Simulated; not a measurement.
A 6-atom cell of BPO4 started from a crystallographic database, relaxed with r2SCAN. Space group I-4 (No. 82), tetragonal; conventional cell a = 4.352 Å, c = 6.658 Å, 10.51 Å³ an atom. B is surrounded by 4 O at 1.46 Å; P is surrounded by 4 O at 1.53 Å; O is surrounded by 1 B at 1.46 Å and 1 P at 1.53 Å.

The axes x, y and z are those of this cell:
```
B P O
1.0
    -2.17586    2.17586    3.32893
     2.17586   -2.17586    3.32893
     2.17586    2.17586   -3.32893
B P O
1 1 4
Cartesian
  0.0000 2.1759 1.6645
  0.0000 0.0000 0.0000
  0.6039 1.1256 0.8447
  -1.0503 1.5720 2.4843
  1.5720 1.0503 4.1736
  3.2261 0.6039 -0.8447
```

Unstrained: The PBE gap is indirect, 7.561 eV (M to Γ), below the direct gap of 7.776 eV at Γ. With r2SCAN the valence top lies at M and the conduction bottom at Γ, 8.261 eV higher; the smallest vertical gap, at Γ, is 8.473 eV. With HSE06 the valence top lies at M and the conduction bottom at Γ, 9.515 eV higher; the smallest vertical gap, at Γ, is 9.752 eV. Meshes: PBE 8×8×8, r2SCAN 8×8×8, HSE06 6×6×6. Strains are changes of length per length. After each strain the atoms were relaxed again with r2SCAN within the symmetry that the strain leaves, so tilts or polar shifts that break it weren't tested; points keep the names that they have in the unstrained zone. Spin-unpolarised throughout; all numbers are computed.

Problem. Estimate what biaxial +3.54 % in x and y, z held does to the gap.

Solution. PBE: the gap goes from 7.561 to 7.289 eV (-0.272 eV); the edges go from M → Γ to (0.042, -0.042, 0.312) → Γ. r2SCAN: the gap goes from 8.261 to 7.947 eV (-0.314 eV); the edges go from M → Γ to (0.042, -0.042, 0.312) → Γ. HSE06: the gap goes from 9.515 to 9.199 eV (-0.316 eV); the edges go from M → Γ to (0.042, -0.042, 0.312) → Γ. The r2SCAN energy rises by 9.4 meV an atom.

Problem. Estimate what uniaxial -5.62 % along x, other directions held does to the gap.

Solution. PBE: the gap goes from 7.561 to 7.517 eV (-0.044 eV). r2SCAN: the gap goes from 8.261 to 8.254 eV (-0.007 eV). HSE06: the gap goes from 9.515 to 9.512 eV (-0.003 eV). The r2SCAN energy rises by 17.0 meV an atom.

Problem. Apply uniaxial -0.81 % along z, other directions held. How far does the gap move, against the unstrained cell?

Solution. PBE: the gap goes from 7.561 to 7.604 eV (+0.043 eV); the edges move from M → Γ to N → Γ. r2SCAN: the gap goes from 8.261 to 8.307 eV (+0.046 eV); the edges move from M → Γ to N → Γ. HSE06: the gap goes from 9.515 to 9.557 eV (+0.042 eV); the edges move from M → Γ to N → Γ. The r2SCAN energy rises by 0.4 meV an atom.

Where an edge lies off the special points, it is a point of the mesh or the k point where a search put PBE's edge or least direct gap, reused for the other functionals, whose own edges may lie a little apart.

Coordinates of k points refer to the reciprocal vectors of the primitive cell of the runs.

The meshes of the hybrids are coarse, so their gaps aren't converged to the digits shown.

Wall-clock times with 6 atoms in the input: PBE single point (4 runs), 4.1 to 7.9 s each; r2SCAN single point (4 runs), 9.4 to 17 s each; HSE06 single point (4 runs), 79 s to 1.7 min each. They ran on 4 threads of Arm Neoverse V1. Launch command: `dft run input.yaml --threads 4 --pin off --max-ram 4608MiB --backend cpu --events-out ev --progress --plain --runs-dir out`. This isn't a like-for-like benchmark. The hosts were shared, and the program was a development build.
